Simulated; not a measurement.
Zone-centre phonons of BW: input and output

The calculation used an electronic-structure code, DFT PBE, scalar-relativistic, plane waves, PAW.

Launched with:
```bash
dft run input.yaml --threads 1 --pin off --max-ram 3072MiB --backend cpu --events-out ev --progress --plain --runs-dir out
```

Input (bare energies are in eV):
```yaml
crystal:
  lattice:
    - [1.5903924704, -4.2578145791, 0.0]
    - [1.5903924704, 4.2578145791, 0.0]
    - [0.0, 0.0, 3.1012588037]
  atoms:
    - { symbol: B, position: [0.5609453429, 0.4390546571, 0.25] }
    - { symbol: B, position: [0.4390546571, 0.5609453429, 0.75] }
    - { symbol: W, position: [0.8556006337, 0.1443993663, 0.25] }
    - { symbol: W, position: [0.1443993663, 0.8556006337, 0.75] }
basis:
  ecutwfc: 420
kpoints:
  mp_grid: { grid: [14, 14, 14] }
hamiltonian:
  xc: pbe
scf:
  occupations: { method: fermi_dirac, width: 0.15 }
output:
  eigenvalues: true
phonons:
  method: dfpt
  eigenvectors: true
```

Results section of the output:
```
--- Phonons (Γ-DFPT): 6 representative perturbations + reference, on 456 of 2744 k-points (Σ response iterations 18) ---
  k mesh reduced under 4 symmetry operations, with k and −k counted as one. Each operation leaves every solved displacement unchanged or reverses it
  ASR residual: 1.688e-3 → 0.000e0 eV/Å²; symmetrization residual: 5.132e-6 eV/Å²
  ASR residual per site (eV/Å²): 3.78e-5 3.78e-5 1.69e-3 1.69e-3
  Γ frequencies (cm⁻¹): 0.00 0.00 0.00 150.68 160.64 200.48 464.89 479.94 550.11 564.27 570.19 649.93
  non-analytic LO–TO correction: not included (Born effective charges unavailable; polar crystals: no LO–TO splitting at Γ)
```

Time: 4.6 min on 1 thread of Arm Neoverse V1, on a shared host, peak memory 1.5 GiB.

In a metal, frequencies and elastic constants depend on the k mesh and the smearing, soft modes and shear constants most. Spin–orbit coupling is left out, which can shift energies with elements as heavy as these.